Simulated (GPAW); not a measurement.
WC (Qusongite):

```
CELL_PARAMETERS angstrom
2.90650 0.00000 0.00000
-1.45325 2.51710 0.00000
0.00000 0.00000 2.83660
ATOMIC_POSITIONS crystal
W 0.00000 0.00000 0.00000
C 0.66667 0.33333 0.50000
```

| Quantity | Value |
| --- | --- |
| Program | GPAW 26.7.0 |
| Task | relaxation of cell and atoms |
| Functional | BLYP |
| Potentials or basis | PAW data sets generated in the run's folder for this functional |
| Cutoff | 800 eV |
| Basis | pw |
| k mesh | 10 × 10 × 9 |
| Occupations | fermi-dirac, width 0.05 eV |
| Spin | no spin polarisation |

At the start: pressure 16.0 GPa; volume 10.38 Å³/atom.

Task: Where does the relaxation end?

Result: Over 18 steps the energy falls by 22.4 meV/atom and the volume is 10.82 Å³/atom (+4.3 %); space group P-6m2 (No. 187, to 0.05 Å).

The path:
```tsv
step	energy change (eV)	largest force (eV/Å)	pressure (GPa)	volume (Å³)
1	0.0000	0.0000	16.03	20.75
2	-0.0267	0.0000	9.69	21.08
3	-0.0443	0.0000	0.31	21.61
4	-0.0340	0.0000	-7.49	22.13
5	-0.0358	0.0000	-6.86	22.09
6	-0.0389	0.0000	-5.64	22.00
7	-0.0421	0.0000	-3.91	21.89
8	-0.0443	0.0000	-1.79	21.76
9	-0.0447	0.0000	0.54	21.61
10	-0.0447	0.0000	0.53	21.61
11	-0.0447	0.0000	0.50	21.61
12	-0.0447	0.0000	0.46	21.62
13	-0.0447	0.0000	0.42	21.62
14	-0.0447	0.0000	0.36	21.62
15	-0.0448	0.0000	0.29	21.63
16	-0.0448	0.0000	0.22	21.63
17	-0.0448	0.0000	0.13	21.64
18	-0.0448	0.0000	0.04	21.64
```

Final structure:
```
W C
1.0
     2.95374    0.00000    0.00000
    -1.47687    2.55802    0.00000
     0.00000    0.00000    2.86428
W C
1 1
Direct
  0.00000 0.00000 0.00000
  0.66667 0.33333 0.50000
```

Caveat: the real-space grid changes only in steps as the cell moves.

Run time: the BLYP cell relaxation behind this (2 atoms in its input) took 3.9 min of wall time on one thread of Arm Neoverse V1. The host was shared with other jobs.
